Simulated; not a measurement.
Runs of the program on HfS2. The structure is trigonal, space group P-3m1 (No. 164). The conventional cell has a = 3.640 Å, b = 3.640 Å, c = 6.056 Å, α = 90.00°, β = 90.00°, γ = 120.00°. Hf (site symmetry -3m) is surrounded by 6 S at 2.54 Å. S (site symmetry 3m) has 3 Hf at 2.54 Å as nearest neighbours. The cell is a database's computed one.

```csv
level,U,gap on the mesh (eV),pressure (GPa),largest force (eV/Å)
PBEsol+U,Hf d U = 8 eV,2.71,7.5,(b)
PBEsol+U,Hf d U = 4 eV,1.74,2.6,0.26
PBEsol,-,(c),-1.4,0.01
PBEsol+U,Hf d U = 6 eV,2.18,5.0,(a)
PBEsol+U,Hf d U = 2 eV,1.39,0.5,(d)
```

Alike in all rows: task density of states; potentials or basis all-electron LAPW, scalar-relativistic; no spin polarisation; cell as given; k mesh 8 × 8 × 5; cutoff (eV) 234; smearing fermi-dirac 0.05 eV; basis error allowed 0.002 eV/atom.

Estimate the missing entries.

(a) 0.42; (b) 0.59; (c) 1.11; (d) 0.12.

Caveats: spin-orbit coupling is left out, which moves the levels of the heavy elements; an odd mesh through Γ misses points on the zone boundary, where band edges often lie; this functional lacks dispersion, which binds the layers, so the pressure and a relaxed spacing across them are unreliable; U is the effective U less J, on atomic orbitals that reach past the spheres (some runs).

A k mesh can miss the band edges, and the runs leave out spin-orbit coupling on Hf.

Timing: 5 timed runs behind this (inputs of 3 atoms) took 24 to 28 s of wall time each (median 27 s), on 2 threads of Intel Xeon at 2.5 GHz (Skylake/Cascade Lake). Launch command: `dft run input.yaml --threads 2 --pin off --max-ram 8192MiB --backend cpu --events-out ev --progress --plain --runs-dir out`. The hosts were shared, so the times are rough. The program was a development build.
